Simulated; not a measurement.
**TiZn3: further runs on the relaxed cell**

The task here is to estimate one member of a computed series from the others.

Computed with an electronic-structure code (DFT PBEsol, scalar-relativistic, plane waves, PAW, unless a step's input says otherwise).

1 further run of the same task is left out (set aside as unsound or not needed).

## The structure to begin with

The structure is cubic, space group Pm-3m (No. 221). Conventional cell: a = 3.855 Å, b = 3.855 Å, c = 3.855 Å, α = 90.00°, β = 90.00°, γ = 90.00°. Ti (site symmetry m-3m) has 12 Zn at 2.73 Å as nearest neighbours. Zn (site symmetry 4/mmm) has 8 Zn at 2.73 Å and 4 Ti at 2.73 Å as nearest neighbours.

Coordinates:

```cif
data_structure
_symmetry_space_group_name_H-M 'P 1'
_symmetry_Int_Tables_number 1
_cell_length_a 3.8552
_cell_length_b 3.8552
_cell_length_c 3.8552
_cell_angle_alpha 90.000
_cell_angle_beta 90.000
_cell_angle_gamma 90.000
_cell_volume 57.30
loop_
_atom_site_label
_atom_site_type_symbol
_atom_site_fract_x
_atom_site_fract_y
_atom_site_fract_z
_atom_site_occupancy
Ti1 Ti 0.00000 0.00000 0.00000 1
Zn1 Zn 0.00000 0.50000 0.50000 1
Zn2 Zn 0.50000 0.00000 0.50000 1
Zn3 Zn 0.50000 0.50000 0.00000 1
```

This cell was relaxed beforehand with the same method: volume 14.32 Å³/atom, gap on the mesh none (metal).

Set-up of the first run:

input.yaml reads:

```yaml
crystal:
  lattice:
    - [3.8551754193, 0.0, 0.0]
    - [0.0, 3.8551754193, 0.0]
    - [0.0, 0.0, 3.8551754193]
  atoms:
    - { symbol: Ti, position: [0.0, 0.0, 0.0] }
    - { symbol: Zn, position: [0.0, 0.5, 0.5] }
    - { symbol: Zn, position: [0.5, 0.0, 0.5] }
    - { symbol: Zn, position: [0.5, 0.5, 0.0] }
basis:
  ecutwfc: 420
kpoints:
  mp_grid: { grid: [10, 10, 10] }
  band_path:
    path:
      - [[0.0, 0.0, 0.0], [0.0, 0.5, 0.0], [0.5, 0.5, 0.0], [0.0, 0.0, 0.0], [0.5, 0.5, 0.5], [0.0, 0.5, 0.0]]
      - [[0.5, 0.5, 0.5], [0.5, 0.5, 0.0]]
    npoints: 14
hamiltonian:
  xc: pbesol
scf:
  occupations: { method: gaussian, width: 0.1 }
  n_extra_bands: 10
output:
  forces: true
  stress: true
  eigenvalues: true
  populations: true
  dos: { projected: true, de: 0.02, nscf_kmesh: { grid: [15, 15, 15] } }
  bader: true
```

On the command line:

```
$ dft run input.yaml --threads 1 --pin off --max-ram 2560MiB --backend cpu --events-out ev --progress --plain --runs-dir out
```

Steps of the session up to this table: Bands, states and charges; The cell scaled to 0.97 of its volume; Point at V/V0 = 1.03; The cell scaled to 0.94 of its volume; The cell scaled to 1.06 of its volume.

One table of the session follows, with a row left open; its other results are not shown here.

It belongs to the step «Fit of the equation of state». 

| volume (Å³/atom) | energy above the lowest point (meV/atom) | pressure (GPa) |
| --- | --- | --- |
| 13.465 | 20.5 | 8.16 |
| 13.895 | 4.8 | 3.72 |
| 14.324 | 0.0 | -0.02 |
| 14.754 | ? | ? |
| 15.184 | 16.7 | -5.85 |

**Question.** Estimate the row for volume (Å³/atom) = 14.754.

Worked estimate for «energy above the lowest point (meV/atom)». A straight line through the neighbours (14.324, 0.0) and (15.184, 16.7) gives 0.0 + (16.7 − 0.0) × (14.754 − 14.324) / (15.184 − 14.324) = 8.3; a parabola fitted to 3 rows on both sides gives 4.0.

The run gave: energy above the lowest point (meV/atom): 4.5; pressure (GPa): -3.18. In «energy above the lowest point (meV/atom)» the line misses by +3.8 and the parabola by -0.5.

Caveats from the session: The projections leave out shells that the potentials don't hold, such as empty d states.

Wall-clock times with 4 atoms in the input, where recorded: PBEsol single point (5 runs), 7.4 to 36 s each; PBEsol cell relaxation, 32 s. They ran on one thread of Arm Neoverse V1. This isn't a like-for-like benchmark. The hosts were shared with other jobs. The program was a development build.
